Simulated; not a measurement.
**Pm-3m: 4 crystals compared**

All 4 crystals share space group Pm-3m (No. 221) and the same kinds of sites, 2 atoms in the primitive cell. They are database entries and needn't be the stable phases. The set is a selection: crystals with a Fermi surface that the mesh didn't resolve were left out. Cells are relaxed by PAW under the functional.

Quantity: Fermi-surface sums. Level: PBEsol, all-electron LAPW, scalar-relativistic.

| crystal | cell (conventional) | fine k mesh | smearing (eV) |
| --- | --- | --- | --- |
| LiPd | a = 2.939 Å | 20×20×20 | 0.10 |
| BePd | a = 2.798 Å | 20×20×20 | 0.10 |
| CuPd | a = 2.962 Å | 20×20×20 | 0.10 |
| InPd | a = 3.249 Å | 16×16×16 | 0.10 |

Task: Rank them by Fermi speed, lowest first.
A. LiPd
B. InPd
C. BePd
D. CuPd

Result: D (0.36×10⁶ m/s), C (0.43×10⁶ m/s), A (0.63×10⁶ m/s), B (1.05×10⁶ m/s).

All values:

| crystal | N(E_F) (states/eV/atom) | ħω_p (r.m.s. of x, y, z) (eV) | Fermi speed (10⁶ m/s) |
| --- | --- | --- | --- |
| LiPd | 0.44 | 7.4 | 0.63 |
| BePd | 0.60 | 7.0 | 0.43 |
| CuPd | 0.80 | 6.1 | 0.36 |
| InPd | 0.34 | 7.7 | 1.05 |

Known limits: these sums move with the mesh, by several per cent and more for small sheets.

Cost: 4 timed runs behind this (PBEsol band structure; inputs of 2 atoms) took 90 s to 2.7 min of wall time each, on one thread of various Arm Neoverse and Intel Xeon processors. Launch command: `dft run input.yaml --threads 1 --pin off --max-ram 3072MiB --backend cpu --events-out ev --progress --plain --runs-dir out`. The hosts were shared, and the program was a development build.
